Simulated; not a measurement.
Ti2CN:

```
Ti N C
1.0
     1.51362    0.87389    4.95553
    -1.51362    0.87389    4.95553
     0.00000   -1.74778    4.95553
Ti N C
2 1 1
Cartesian
  0.0000 0.0000 3.7280
  0.0000 0.0000 11.1385
  0.0000 0.0000 7.4333
  0.0000 0.0000 0.0000
```

The cell comes from a database or a generator and needn't be the stable form of this composition.

```yaml
Program: an electronic-structure code
Task: relaxation of cell and atoms
Functional: PBEsol
Potentials_or_basis: built-in PAW
Cutoff: "420 eV (not typed: the program's choice for these potentials)"
k_mesh: 10 × 10 × 10
Occupations: fermi-dirac, width 0.05 eV
Spin: no spin polarisation
```

At the start: volume 9.83 Å³/atom.

Task: Where does the relaxation end?

Result: It ends after 8 steps and the volume is 9.59 Å³/atom (-2.5 %); space group R-3m (No. 166, to 0.05 Å).

The path:
```csv
step,energy change (eV),largest force (eV/Å),volume (Å³)
1,0.0000,0.1024,39.33
2,-0.0229,0.0259,38.49
3,-0.0236,0.0019,38.36
4,-0.0236,0.0051,38.36
5,-0.0236,0.0000,38.36
6,-0.0215,0.0001,38.36
7,-0.0215,0.0001,38.35
8,-0.0215,0.0001,38.35
```

Final structure:
```
CELL_PARAMETERS angstrom
1.50109 0.86666 4.91336
-1.50109 0.86666 4.91336
0.00000 -1.73331 4.91336
ATOMIC_POSITIONS crystal
Ti 0.25043 0.25043 0.25043
Ti 0.74957 0.74957 0.74957
N 0.50000 0.50000 0.50000
C 0.00000 0.00000 0.00000
```

Caveat: the plane-wave basis is chosen anew once the cell has moved, so the energies of steps on either side of that aren't comparable; the pressure holds a Pulay correction of +0.4 GPa for the finite cutoff; the PAW data sets come from PBE, with cores solved anew for the run's functional, which leaves a small shift of forces and pressure.

Run time: the PBEsol cell relaxation behind this (4 atoms in its input) took 8.8 s on 2 threads of AMD EPYC 9R45 (Zen 5), with a peak memory of 0.47 GiB. The command was `dft run input.yaml --threads 2 --pin off --max-ram 5632MiB --backend cpu --events-out ev --progress --plain --runs-dir out`. The host was shared, so the time is rough. The program was a development build.
